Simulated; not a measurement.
How far is PAW off for ZrSiS?

```
Zr Si S
1.0
     3.55000    0.00000    0.00000
     0.00000    3.55000    0.00000
     0.00000    0.00000    8.07000
Zr Si S
2 2 2
Direct
  0.00000 0.50000 0.27100
  0.50000 0.00000 0.72900
  0.00000 0.00000 0.00000
  0.50000 0.50000 0.00000
  0.00000 0.50000 0.62200
  0.50000 0.00000 0.37800
```

Atom numbers follow the list: Zr1, Zr2, Si3, Si4, S5, S6.

Conventional cell: a = 3.550 Å, b = 3.550 Å, c = 8.070 Å, α = 90.00°, β = 90.00°, γ = 90.00°. Zr (atom 1) is surrounded by 5 S at 2.65 to 2.83 Å and 4 Si at 2.82 Å. Si (atom 3) is surrounded by 4 Si at 2.51 Å and 4 Zr at 2.82 Å. S (atom 5) has 5 Zr at 2.65 to 2.83 Å as nearest neighbours.

The cell is COD entry 1538429, as deposited and not checked against the literature; nothing was relaxed.

All numbers are computed: DFT, PBE, PAW with the program's default frozen-core files, scalar-relativistic; DFT, PBE, all-electron PAW with datasets made for the crystal, scalar-relativistic; DFT, PBE, all-electron LAPW, scalar-relativistic.

For PAW: a Γ-centred 6×6×3 k mesh, Fermi–Dirac smearing of 0.01 eV, cutoff 420 eV, no spin polarisation; the mesh is coarse along some axis. The crystal-made all-electron datasets (AE datasets) take a cutoff of 240 eV at this cell. LAPW targets a basis error of 1 meV/atom. The runs share mesh, smearing and spin set-up. Plane-wave (PAW) pressures include the program's estimate of the Pulay term.

Stress and pressure are positive in compression.

Levels count from the Fermi level.

```csv
quantity,PAW,AE datasets,LAPW
pressure (GPa),1.33,1.35,1.35
"force on Zr1, z (eV/Å)",-0.132,-0.134,-0.135
"force on S5, z (eV/Å)",0.013,0.012,0.012
highest filled level at Γ (eV),-1.169,-1.171,-1.171
lowest empty level at Γ (eV),0.323,0.324,0.324
highest filled level at Z (eV),-2.052,-2.053,-2.053
lowest empty level at Z (eV),1.241,1.238,1.238
highest filled level at A (eV),-2.147,-2.148,-2.148
lowest empty level at A (eV),1.278,1.279,1.279
```

PAW's pressure differs from the LAPW value by -0.02 GPa.

Timing: 3 timed runs behind this (inputs of 6 atoms) took 24 to 36 s of wall time each, on 2 threads (processor not recorded). The program was a development build.
